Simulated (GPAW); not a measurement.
# HfS2 (P-3m1) in GPAW: eps q with LDA+U

Aim: the eps q of HfS2 with LDA+U.

Everything below comes from runs of GPAW 26.7.0. Logs are shortened: lines on timing, memory, paths and dates and some standing lists are left out, and cuts for length are marked. The log counts tension as positive stress, the text compression.

**1. Starting point**

It takes space group P-3m1 (No. 164, trigonal). The conventional cell has a = 3.640 Å, b = 3.640 Å, c = 6.056 Å, α = 90.00°, β = 90.00°, γ = 120.00°. Around Hf (site symmetry -3m) lie 6 S at 2.54 Å. S (site symmetry 3m) has 3 Hf at 2.54 Å as nearest neighbours.

The cell is a database's computed one.

**2. Eps q, LDA+U**

Input file run.py:

```python
import numpy as np
from ase.dft.bandgap import bandgap
from ase.io import read, write
from gpaw import GPAW, PW
from gpaw.response.df import DielectricFunction

atoms = read('HfS2.cif')

calc = GPAW(mode=PW(500),
            xc='LDA',
            kpts={'size': (7, 7, 4), 'gamma': True},
            occupations={'name': 'fermi-dirac', 'width': 0.001},
            setups={'Hf': ':d,5.0'},
            nbands=24,
            convergence={'density': 1e-06},
            maxiter=150,
            txt='gpaw.txt')
atoms.calc = calc
energy = atoms.get_potential_energy()
calc.write('gs.gpw')
write('result.traj', atoms)
print(f'Energy: {energy:.6f} eV')
print('Fermi level:', round(calc.get_fermi_level(), 4), 'eV')
print(f'Gap: {bandgap(calc)[0]:.4f} eV, direct: {bandgap(calc, direct=True)[0]:.4f} eV')

dense = calc.fixed_density(kpts={'size': (12, 12, 6), 'gamma': True},
                           nbands=48, convergence={'bands': 42},
                           update_fermi_level=True, txt='dense.txt')
dense.write('dense.gpw', mode='all')

df = DielectricFunction('dense.gpw', frequencies=np.array([0.0]), hilbert=False, eta=0.001,
                        ecut=60, nbands=42, txt='df.txt')
for q_c in [[0.0833333333, 0.0833333333, 0.0], [0.1666666667, 0.1666666667, 0.0], [0.25, 0.25, 0.0], [0.3333333333, 0.3333333333, 0.0], [0.5, 0.5, 0.0], [0.75, 0.75, 0.0], [0.9166666667, 0.9166666667, 0.0], [0.0833333333, 0.0833333333, 0.1666666667], [0.1666666667, 0.1666666667, 0.3333333333], [0.25, 0.25, 0.5], [0.3333333333, 0.3333333333, 0.6666666667], [0.4166666667, 0.4166666667, 0.8333333333]]:
    e0, e = df.get_dielectric_function(xc='ALDA', q_c=q_c, filename=None)
    q = np.linalg.norm(2 * np.pi * np.array(q_c) @ atoms.cell.reciprocal())
    print(q_c, f'|q| = {q:.4f} 1/A: eps {e0[0].real:.4f} without, {e[0].real:.4f} with local fields')
```

Input file HfS2.cif:

```cif
data_HfS2
_cell_length_a 3.63966418
_cell_length_b 3.63966418
_cell_length_c 6.05556247
_cell_angle_alpha 90.00000000
_cell_angle_beta 90.00000000
_cell_angle_gamma 120.00000000
_space_group_name_H-M_alt 'P-3m1'
_space_group_name_Hall '-P 3 2"'
_space_group_IT_number 164
loop_
_space_group_symop_operation_xyz
'x,y,z'
'-x,-y,-z'
'-y,x-y,z'
'y,-x+y,-z'
'-x+y,-x,z'
'x-y,x,-z'
'y,x,-z'
'-y,-x,z'
'x-y,-y,-z'
'-x+y,y,z'
'-x,-x+y,-z'
'x,x-y,z'
loop_
_atom_site_label
_atom_site_type_symbol
_atom_site_symmetry_multiplicity
_atom_site_Wyckoff_symbol
_atom_site_fract_x
_atom_site_fract_y
_atom_site_fract_z
_atom_site_occupancy
Hf1 Hf 1 a 0.0000000000 0.0000000000 0.0000000000 1
S1 S 2 d 0.3333333333 0.6666666667 0.2360479500 1
```

Potentials or basis: the program's PAW data sets (release 1.2.1) made for this functional, pw.

Command:

```console
$ OMP_NUM_THREADS=1 python run.py
```

gpaw.txt:

```text
__  _  _
 | _ |_)|_||  |
 |__||  | ||/\| - 26.7.0

Input parameters:
  mode=PW(ecut=500.0),
  convergence={'density': 1e-06},
  kpts=MonkhorstPack(size=(7, 7, 4), gamma=True),
  maxiter=150,
  nbands=24,
  occupations=Occupations(name='fermi-dirac', width=0.001),
  setups={'Hf': ':d,5.0'},
  xc=XC(name='LDA')

Diagonalizing LCAO Hamiltonian
Converting LCAO to pw mode

            S

        S

       Hf

Atoms  # Å, Bohr magnetons
|   | symbol |         x |        y |        z |    initial magnetic moments |
|---|--------|-----------|----------|----------|-----------------------------|
| 0 |     Hf |  0.000000 | 0.000000 | 0.000000 | ( 0.0000,  0.0000,  0.0000) |
| 1 |      S | -0.000000 | 2.101361 | 1.429403 | ( 0.0000,  0.0000,  0.0000) |
| 2 |      S |  1.819832 | 1.050681 | 4.626159 | ( 0.0000,  0.0000,  0.0000) |

Unit cell  # Å
| periodic |         x |        y |        z |  lengths |     angles |
|----------|-----------|----------|----------|----------|------------|
|      yes |  3.639664 | 0.000000 | 0.000000 | 3.639664 |  90.000000 |
|      yes | -1.819832 | 3.152042 | 0.000000 | 3.639664 |  90.000000 |
|      yes |  0.000000 | 0.000000 | 6.055562 | 6.055562 | 120.000000 |

Number of symmetries: 12
Symmetry operations  # r_c * U_cc + t_c -> r_c
|    | kind |            matrix            |
|----|------|------------------------------|
|  0 |  σ   |  1, 1, 0,  0,-1, 0,  0, 0, 1 |
|  1 |  S6  |  1, 1, 0, -1, 0, 0,  0, 0,-1 |
|  2 |  E   |  1, 0, 0,  0, 1, 0,  0, 0, 1 |
|  3 |  C2  |  1, 0, 0, -1,-1, 0,  0, 0,-1 |
|  4 |  C2  |  0, 1, 0,  1, 0, 0,  0, 0,-1 |
|  5 |  C3  |  0, 1, 0, -1,-1, 0,  0, 0, 1 |
|  6 |  S6  |  0,-1, 0,  1, 1, 0,  0, 0,-1 |
|  7 |  σ   |  0,-1, 0, -1, 0, 0,  0, 0, 1 |
|  8 |  σ   | -1, 0, 0,  1, 1, 0,  0, 0, 1 |
|  9 |  i   | -1, 0, 0,  0,-1, 0,  0, 0,-1 |
| 10 |  C3  | -1,-1, 0,  1, 0, 0,  0, 0, 1 |
| 11 |  C2  | -1,-1, 0,  0, 1, 0,  0, 0,-1 |

BZ-sampling:
  Number of BZ points: 196
  Number of IBZ points: 28

  Monkhorst-Pack size: [7, 7, 4]
  Monkhorst-Pack shift: [0.0, 0.0, 0.125]

K-points  # in reciprocal-cell coordinates
|     |                                coordinates |     weight |
|-----|--------------------------------------------|------------|
|   0 | (  0.00000000,   0.00000000,   0.00000000) | 0.00510204 |
|   1 | (  0.00000000,   0.00000000,   0.25000000) | 0.01020408 |
|   2 | (  0.00000000,   0.00000000,   0.50000000) | 0.00510204 |
|   3 | (  0.14285714,   0.00000000,  -0.25000000) | 0.03061224 |
|   4 | (  0.14285714,   0.00000000,   0.00000000) | 0.03061224 |
|   5 | (  0.14285714,   0.00000000,   0.25000000) | 0.03061224 |
|   6 | (  0.14285714,   0.00000000,   0.50000000) | 0.03061224 |
|   7 | (  0.28571429,  -0.14285714,   0.00000000) | 0.03061224 |
|   8 | (  0.28571429,  -0.14285714,   0.25000000) | 0.06122449 |
|   9 | (  0.28571429,  -0.14285714,   0.50000000) | 0.03061224 |
| ... |                                            |            |
|  27 | (  0.42857143,   0.42857143,   0.50000000) | 0.03061224 |

Plane wave coefficients: 1798
Cutoff: 500.0 eV

Spin-components: 1 (collinear spins)
Bands:           24
Projectors:      16
Spin-degeneracy: 2
Datatype:        complex128

Density:
  Valence electrons: 24.0
  Components: 1
  Grid points: [20 20 32]
  Charge: 0.0  # |e|

Potential:
  Grid points: [20 20 32]

species:
  Hf:
    name:    Hafnium
    Z:       72.0
    valence: 12
    core:    60
    charge:  0.0  # [|e|]
    Hubbard: {U: 5.0,  # eV
              l: 2,
              scale: True}
    compensation charges:
      type: gauss
      rc: 0.41  # [Å]
      lmax: 2
    cutoffs:
      filter: 2.36  # [Å]
      core: 4.02  # [Å]
    projectors
    | kind |    occ | energy [eV] | rcut [Å] |
    |------|--------|-------------|----------|
    |   5s |  2.000 |     -66.988 |    1.397 |
    |   6s |  2.000 |      -5.250 |    1.397 |
    |   5p |  6.000 |     -35.740 |    1.307 |
    |   6p |  0.000 |      -1.470 |    1.307 |
    |   5d |  2.000 |      -2.880 |    1.334 |
    |    d |        |      24.331 |    1.334 |

    Using partial waves for Hf as LCAO basis

  S:
    name:    Sulfur
    Z:       16.0
    valence: 6
    core:    10
    charge:  0.0  # [|e|]
    compensation charges:
      type: gauss
      rc: 0.24  # [Å]
      lmax: 2
    cutoffs:
      filter: 1.77  # [Å]
      core: 1.66  # [Å]
    projectors
    | kind |    occ | energy [eV] | rcut [Å] |
    |------|--------|-------------|----------|
    |   3s |  2.000 |     -17.278 |    0.974 |
    |   3p |  4.000 |      -7.106 |    0.979 |
    |    s |        |       9.933 |    0.974 |
    |    p |        |      20.105 |    0.979 |
    |    d |        |       0.000 |    0.900 |

    Using partial waves for S as LCAO basis

Reference energy: -431290.496375  # eV

eigensolver:
  PPCG
  Converge bands: occupied
  niter=2

density mixing:
  MSR1-Mixer
  Pratt-step length: 0.05
  Maximum mixing coefficient: 0.75
  Old densities: 10
  SVD Regularization: 0.005
  Good broyden scale: 1.0
  Trust region scale: 1.0
  Backstep threshold: 4.0
  History deletion threshold: 6.0
  Fourier metric: weight=20.0, sigma=0.015

occupation numbers:
  Fermi-Dirac:
    width: 0.0010  # eV

poisson solver:
  ecut: 4000.0  # eV

xc functional:
  name: None

convergence criteria:
- Maximum integral of absolute [dens]ity change: 1e-06 electrons / valence electron
- Maximum [total energy] change in last 3 cyles: 0.0005 eV / valence electron
- Maximum integral of absolute [eigenst]ate change: 4e-08 eV^2 / valence electron
maximum number of iterations: 150

SCF iterations
|iter     | |      energy | eigst |  dens |
|---------|-|-------------|-------|-------|
|iter:   1| |  -20.239257 | -0.06 |       |
|iter:   2| |  -19.903994 | -1.86 | -0.94 |
|iter:   3| |  -18.804467 | -1.08 | -0.99 |
|iter:   4| |  -18.835115 | -2.52 | -1.57 |
|iter:   5| |  -18.844313 | -3.16 | -1.81 |
|iter:   6| |  -18.854205 | -3.68 | -2.09 |
|iter:   7| |  -18.855175c| -4.50 | -2.92 |
|iter:   8| |  -18.855306c| -5.66 | -3.47 |
|iter:   9| |  -18.855320c| -6.20 | -3.98 |
|iter:  10| |  -18.855320c| -7.65c| -4.82 |
|iter:  11| |  -18.855320c| -8.31c| -5.39 |
|iter:  12| |  -18.855320c| -8.87c| -6.35c|

Converged in 12 steps
Energy contributions relative to reference atoms: (reference = -431290.496375)

Energy contributions:
  Kinetic:          17.218090
  Coulomb:         -20.228743
  Zero:             -0.239553
  External:          0.000000
  Xc:              -15.605113
  Entropy:          -0.000000
  Spinorbit:         0.000000
  ----------------------------
  Free energy:     -18.855320
  Extrapolated:    -18.855320

dipole moment: (-6.658427, -11.532734, -22.156177)  # |e|*Ang

Fermi level: 5.960
Eigenvalues  # (at kpt = [0.000, 0.000, 0.000])
| band index |      eig [eV] | occ [0-2] |
|------------|---------------|-----------|
|          0 |       -58.344 |     2.000 |
|        ... |               |           |
|          4 |        -8.273 |     2.000 |
|          5 |        -6.516 |     2.000 |
|          6 |         0.268 |     2.000 |
|          7 |         2.151 |     2.000 |
|          8 |         2.151 |     2.000 |
|          9 |         4.727 |     2.000 |
[... 8 lines left out ...]
|         18 |        10.573 |     0.000 |
|         19 |        14.067 |     0.000 |
|        ... |               |           |
|         23 |        18.927 |     0.000 |

Gap: 1.927 eV
Transition (v -> c):
  (s=0, k=4, n=11, [0.14, 0.00, 0.00]) -> (s=0, k=21, n=12, [0.43, 0.00, 0.50])
Direct/indirect transitions are different
Direct gap: 2.682 eV
Transition at: (s=0, k=10, n=11, [0.29, 0.00, -0.25])
# Writing to gs.gpw (mode='')
```

Run time: 8.3 min. Hardware: 1 thread of Arm Neoverse V2, shared host; peak memory 1.1 GiB.

What came out:

* Free energy: -18.8553 eV
* Band gap on the k mesh: 1.93 eV, indirect (least direct gap 2.68 eV)

Caveat: response on these states lacks terms of the Hamiltonian; spin-orbit coupling is left out, which moves the levels of the heavy elements.

**3. Against experiment**

Step 2. The gap isn't set beside the measured one, since this odd mesh misses points on the zone boundary.
